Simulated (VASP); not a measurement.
A run of VASP 6.6.1:

INCAR

```
PREC = Accurate
ENCUT = 400
EDIFF = 1E-6
ISMEAR = 0
SIGMA = 0.02
LREAL = False
LASPH = True
NELM = 100
ALGO = Normal
ISIF = 2
LWAVE = False
LCHARG = False
GGA = PE
```

The input KPOINTS:

```
regular mesh
0
Gamma
  4 4 4
```

File POSCAR:

```
HgSe
1.0
    0.0000000000      2.9046120000      2.9046120000
    2.9046120000      0.0000000000      2.9046120000
    2.9046120000      2.9046120000      0.0000000000
Hg Se
1 1
Direct
    0.0000000000      0.0000000000      0.0000000000
    0.5000000000      0.5000000000      0.5000000000
```

Potentials or basis: VASP PAW PBE potentials, release 64 (Hg_sv_GW, Se_GW).

Run with:

```sh
$ cat potpaw_PBE.64/Hg_sv_GW/POTCAR potpaw_PBE.64/Se_GW/POTCAR > POTCAR
$ mpirun -np 1 vasp_std > vasp.out
```

Hardware: 1 thread of AMD EPYC 7R43 64-Core Processor (Zen 3), with other jobs on the host.

Q: How long does it take, and how much memory?

A: Run time: 15 s on 1 thread of AMD EPYC 7R43 64-Core Processor (Zen 3), on a shared host, peak memory 0.12 GiB. Counts: scf iterations 12, k points 8.
